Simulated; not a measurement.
The calculation used an electronic-structure code, DFT PBE, scalar-relativistic, plane waves, PAW.

Settings: cutoff 420 eV, Γ-centred mesh 10×10×4 on the computed 6-atom cell, Gaussian smearing of 0.10 eV; no spin polarisation.

Structure with the computed forces (eV/Å) in the last three columns:

```xyz
6
Lattice="3.9193 0.0000 0.0000 0.0000 3.9193 0.0000 0.0000 0.0000 8.4150" Properties=species:S:1:pos:R:3:forces:R:3 pbc="T T T" pressure_GPa=1.72
Zr    1.9597    0.0000    2.0528    0.0000    0.0000    0.0410
Zr    0.0000    1.9597    6.3622    0.0000    0.0000   -0.0410
Ge    1.9597    1.9597    0.0000    0.0000    0.0000    0.0000
Ge    0.0000    0.0000    0.0000    0.0000    0.0000    0.0000
Sb    1.9597    0.0000    4.9006    0.0000    0.0000    2.0390
Sb    0.0000    1.9597    3.5144    0.0000    0.0000   -2.0390
```

Stress tensor (GPa, compression positive):

```
-2.38  0.00  0.00
 0.00 -2.38  0.00
 0.00  0.00  9.92
```

The PBE single point behind this (6 atoms in its input) needed 14 s of wall time on one thread (processor not recorded). The program was a development build.
